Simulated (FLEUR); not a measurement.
Crystal: ZrRh.

```
CELL_PARAMETERS angstrom
3.28272 0.00000 0.00000
0.00000 3.28272 0.00000
0.00000 0.00000 3.28272
ATOMIC_POSITIONS crystal
Rh 0.00000 0.00000 0.00000
Zr 0.50000 0.50000 0.50000
```

The cell comes from a database or a generator and needn't be the stable form of this composition.

```yaml
Program: FLEUR MaX-R8.1 (later development tree)
Task: single point
Functional: PBE
Potentials_or_basis: all-electron
Basis: FLAPW
Kmax: 3.8 1/bohr
k_mesh: 8 × 8 × 8
Occupations: fermi-dirac, width 0.05 eV
Spin: no spin polarisation
Gmax: 11.8 1/bohr
Muffin-tin_radii: Rh 2.41, Zr 2.41 bohr
lmax: Rh 10, Zr 10
Local_orbitals_a_species: Rh 5, Zr 5
Max_iterations: 60
Mixing_factor: 0.05
Mixer: Anderson
Mixer_history: 15
Density_convergence: 1e-05 me/bohr^3
```

On this cell: largest force zero by symmetry; band gap on the k mesh none (metal or under the smearing width).

The same run follows on a disturbed copy (atoms moved at random, drawn with an rms of 0.05 Å):

```
CELL_PARAMETERS angstrom
3.28272 0.00000 0.00000
0.00000 3.28272 0.00000
0.00000 0.00000 3.28272
ATOMIC_POSITIONS crystal
Rh 0.01219 0.00439 0.99879
Zr 0.50587 0.49576 0.50061
```

What changes?

The energy (extrapolated to zero smearing) moves by +1.5 meV/atom; largest force 0.163 eV/Å; band gap on the k mesh none (metal or under the smearing width).

Forces in eV/Å, atoms in the order of the input:
```
Rh  -0.095 -0.130  0.027
Zr   0.095  0.130 -0.027
```

Run times: of two timed runs behind this (PBE single point; inputs of 2 atoms), the shorter needed 49 s of wall time and the longer 17 min, on one thread of Arm Neoverse V2. Launch command: `inpgen -f crystal.txt -profile fastHighL; fleur_MPI`. The hosts were shared with other jobs, which can slow a run.
